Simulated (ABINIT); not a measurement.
The system is HfGeS.

```xyz
6
Lattice="3.6100 0.0000 0.0000 0.0000 3.6100 0.0000 0.0000 0.0000 7.9400" Properties=species:S:1:pos:R:3 pbc="T T T"
Hf    1.8050    0.0000    5.7565
Hf    0.0000    1.8050    2.1835
Ge    1.8050    1.8050    0.0000
Ge    0.0000    0.0000    0.0000
S     1.8050    0.0000    3.0410
S     0.0000    1.8050    4.8990
```

```yaml
Program: ABINIT 10.8.3 (patched build)
Task: single point
Functional: PBE
Potentials_or_basis: JTH PAW PBE v2.0
Cutoff: 599 eV
k_mesh: 7 × 7 × 4
Occupations: fermi-dirac, width 0.05 eV
Spin: no spin polarisation
```

On this cell: pressure 2.1 GPa; largest force 0.171 eV/Å; band gap on the k mesh none (metal or under the smearing width).

The same run follows on a disturbed copy (atoms moved at random, drawn with an rms of 0.05 Å):

```
Hf Ge S
1.0
     3.61000    0.00000    0.00000
     0.00000    3.61000    0.00000
     0.00000    0.00000    7.94000
Hf Ge S
2 2 2
Direct
  0.49704 0.99113 0.72519
  0.00902 0.48909 0.27552
  0.49077 0.48145 0.99272
  0.98996 0.00160 0.00540
  0.49451 0.00457 0.38108
  0.00197 0.49570 0.62176
```

Task: What changes?

Result: The energy (extrapolated to zero smearing) moves by +10.3 meV/atom; pressure 2.4 GPa; largest force 0.720 eV/Å; band gap on the k mesh none (metal or under the smearing width).

Forces in eV/Å, atoms in the order of the input:
```
Hf   0.028 -0.058 -0.103
Hf  -0.405  0.424  0.034
Ge   0.149  0.513  0.483
Ge   0.075 -0.527 -0.258
S    0.304 -0.361  0.041
S   -0.151  0.010 -0.197
```

Stress tensor (GPa, compression positive):
```
 1.99 -0.12 -0.15
-0.12  3.01  0.38
-0.15  0.38  2.27
```

Of two timed runs behind this (PBE single point; inputs of 6 atoms), the shorter took 3.5 min of wall time and the longer 22 min, on one thread of Arm Neoverse V1. Launch command: `abinit run.abi > log 2>&1`. The hosts were shared, so the times are rough.
